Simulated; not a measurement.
input.yaml

```yaml
crystal:
  lattice:
    - [0.0, 2.5422164298, 2.5422164298]
    - [2.5422164298, 0.0, 2.5422164298]
    - [2.5422164298, 2.5422164298, 0.0]
  atoms:
    - { symbol: Th, position: [0.0, 0.0, 0.0] }
hamiltonian:
  xc: r2scan
  pseudopotentials:
    kind: paw
    paw:
      Th: "pseudopotentials/Th.paw"
basis:
  ecutwfc: 500
  fft_grid_basis: typed
kpoints:
  mp_grid: { grid: [3, 3, 3], shift: [0, 0, 0] }
magnetization:
  spin_polarized: false
scf:
  occupations: { method: fermi_dirac, width: 0.1 }
  lower_state_search: "off"
output:
  stress: true
```

Output

```
Engine: dft, aarch64-unknown-linux-gnu
Pseudopotentials: kind: paw
Pseudopotential: Th, paw, valence charge 12, recommended cutoff 500 eV (meta_gga) 
Functional definition: r2SCAN
  parameter k0 = 0.174
  parameter k1 = 0.065
  parameter a1 = 4.9479
  exchange = r2scan_x(k0 = k0, k1 = k1, a1 = a1)
  correlation = r2scan_c
Crystal: 1 atoms, lattice volume = 32.860 Å³
Basis set: ecut = 500 eV, 869 PW (Γ), exchange–correlation on 108×108×108 points (64 copies of the dense FFT grid, shifted against one another)
Bands: 10, of which v1, the nominal top of the filled ones, is band 6 counted from 1 (5 counted from 0)
Symmetry: 48 space group operations
Space group: Fm-3m (ITA 225), of the structure as read, at distance tolerance 3.2e-5 Å
k-points: 4 of 27
Non-local potential: Th, projectors of the file, l = 0: 3, l = 1: 2, l = 2: 2, l = 3: 3
PAW form: soft (Blöchl's): semilocal exchange-correlation on the pseudo side does not see the compensation charge
PAW frozen core: Th, regenerated for the run's functional (the file was generated under x = pbe(κ = 0.804, μ = 0.2195149727645171), c = pbe(β = 0.06672455060314922))
PAW one-centre angular grid: Th, 974 points (default); XC on 160 Gauss nodes
Initial density: superposition of atomic densities (neutral atoms: chi_scale 0, normalization atom), corrected by the library's trained network
Initial wavefunctions: pseudopotential atomic-orbital guess
Functional: x = r2scan, c = r2scan; τ floored in thin density (d = 2e-4 eV/Å³)
SCF iter   1: F=-13243.944020 eV  HF=-13243.870411 eV  |F-HF|=7.36e-2  |Δ(HF+E_count)|=         —  Δρ=7.93e-3  dr2=1.55e-2  dr2_τ=4.42e-3  ethr=1.77e-3  ⟨swp⟩=4.2  Hψ=209  notcnv=0
SCF iter   2: F=-13243.962615 eV  HF=-13243.955651 eV  |F-HF|=6.96e-3  |Δ(HF+E_count)|=   8.52e-2  Δρ=6.06e-3  dr2=6.69e-3  dr2_τ=3.99e-4  ethr=1.29e-4  ⟨swp⟩=2.0  Hψ=108  notcnv=0
SCF iter   3: F=-13243.963996 eV  HF=-13243.961906 eV  |F-HF|=2.09e-3  |Δ(HF+E_count)|=   6.26e-3  Δρ=2.95e-3  dr2=1.43e-3  dr2_τ=4.79e-5  ethr=5.58e-5  ⟨swp⟩=2.2  Hψ=68  notcnv=0
SCF iter   4: F=-13243.964370 eV  HF=-13243.964367 eV  |F-HF|=3.37e-6  |Δ(HF+E_count)|=   2.46e-3  Δρ=1.02e-4  dr2=4.35e-6  dr2_τ=7.08e-7  ethr=1.20e-5  ⟨swp⟩=2.5  Hψ=76  notcnv=0
SCF iter   5: F=-13243.964372 eV  HF=-13243.964372 eV  |F-HF|=1.21e-7  |Δ(HF+E_count)|=   5.01e-6  Δρ=6.10e-5  dr2=1.23e-6  dr2_τ=3.72e-8  ethr=3.63e-8  ⟨swp⟩=2.5  Hψ=69  notcnv=0
SCF iter   6: F=-13243.964372 eV  HF=-13243.964372 eV  |F-HF|=8.74e-9  |Δ(HF+E_count)|=   4.95e-7  Δρ=7.66e-6  dr2=1.61e-8  dr2_τ=3.12e-10  ethr=8.33e-10  ⟨swp⟩=3.0  Hψ=183  notcnv=0
SCF 1 converged in 6 iterations: F = -13243.964372 eV  dr2 = 1.61e-8
SCF converged after 6 iterations
Free energy (F): -13243.964372 eV
Harris-Foulkes:  -13243.964372 eV  (|F-HF|=8.74e-9)
Internal energy: -13243.826924 eV  (E = F + TS)
E sigma→0 (E₀):  -13243.895648 eV
Entropy (-TS):   -0.137448 eV (-137.448 meV/atom)
Fermi energy:    16.365613 eV
--- Per-component energies (eV) ---
  E_band       = -8.763860
  E_kinetic    = 225.810846
  E_local      = -325.292878  (includes V_loc(G=0)·N_el)
  E_nonlocal   = 157.858780
  E_hartree    = 80.330407
  E_xc         = -372.009818
  E_vxc        = -194.672113  (∫ρ·V_xc dr)
  E_paw        = -12075.765828  (= ΣΔE_a)
  E_vpaw       = -43.093284  (= ΣTr[D̂ρ^β])
  E_aug_tail   = -0.000000  (compensation charges beyond the density's cutoff)
  E_vtau       = 9.962579  (kinetic-family band-sum trace: ∫τ·v_τ [+ j·A + Jᵃ·Aᵃ] dr)
  E_ewald      = -934.906232
  E_core_change = 0.147799  (= ΣΔE_core)
  E_smearing   = -0.137448  (= −TS)
  E_closure    = 0.000000  (closes the sum)
  Σ components = -13243.964372   (vs F -13243.964372, Δ=0.00e0)
--- Stress (GPa, compression-positive) ---
        6.331053       0.000000      -0.000000
        0.000000       6.331053       0.000000
       -0.000000      -0.000000       6.331053
  P = ⅓ Tr σ = 6.3311 GPa (63.311 kbar)
```

Launched by

```sh
dft run input.yaml --threads 2 --pin off --max-ram 5120MiB --backend cpu --events-out ev --progress --plain --runs-dir out
```

On 2 threads of Arm Neoverse V2 (shared host) this took about 0.67 s of wall time and 1.1 s of CPU time, with 0.34 GiB at the peak.
